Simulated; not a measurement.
Random displacements in HgTe

All numbers below come from DFT LDA, scalar-relativistic, plane waves, PAW. The runs took a 420 eV cutoff, a Γ-centred 12×12×4 mesh and Gaussian smearing (0.05 eV). Spin–orbit coupling is left out, which matters for the heavy elements here. No spin polarisation. Energies are free energies at this smearing, counted from the undisturbed cell; pressure is positive in compression.

Reference structure (as given, not relaxed at this level; this form isn't the usual structure):

```xyz
6
Lattice="4.6554 0.0000 0.0000 -2.3277 4.0317 0.0000 0.0000 0.0000 10.4232" Properties=species:S:1:pos:R:3 pbc="T T T"
Hg    0.7359    1.2746    0.0000
Hg   -1.5918    2.7571    6.9488
Hg    3.1837    0.0000    3.4744
Te    1.1303    1.9577    5.2116
Te   -1.1974    2.0740    1.7372
Te    2.3949    0.0000    8.6860
```

The atoms are displaced (Å, in the unstrained cell):

| atom | ux | uy | uz |
| --- | --- | --- | --- |
| Hg1 | -0.016 | -0.001 | 0.001 |
| Hg2 | -0.009 | 0.005 | 0.005 |
| Hg3 | 0.017 | -0.055 | 0.022 |
| Te4 | 0.006 | 0.055 | -0.039 |
| Te5 | -0.033 | -0.015 | 0.024 |
| Te6 | 0.035 | 0.012 | -0.014 |

Strain (Voigt, engineering shear): (0.0889, -0.0306, -0.0026, -0.0773, 0.0102, -0.2053).

(1) What are the energy change, the stress and the forces?

## Answers

(1) ΔE = 122.4 meV/atom; stress (xx, yy, zz, yz, xz, xy; compression positive) (-4.84, -2.26, -3.93, 0.55, 1.55, 3.11) GPa; gap on the mesh 0.10 eV.
```tsv
atom	Fx (eV/Å)	Fy	Fz
Hg1	-0.02	-0.06	0.02
Hg2	-0.46	-0.21	-0.48
Hg3	-0.06	0.24	-0.22
Te4	0.08	-0.13	0.06
Te5	0.75	-0.45	0.04
Te6	-0.29	0.60	0.59
```

Cost: 1 run of about 11 core-minutes, on AMD EPYC (Zen 3) (shared hosts).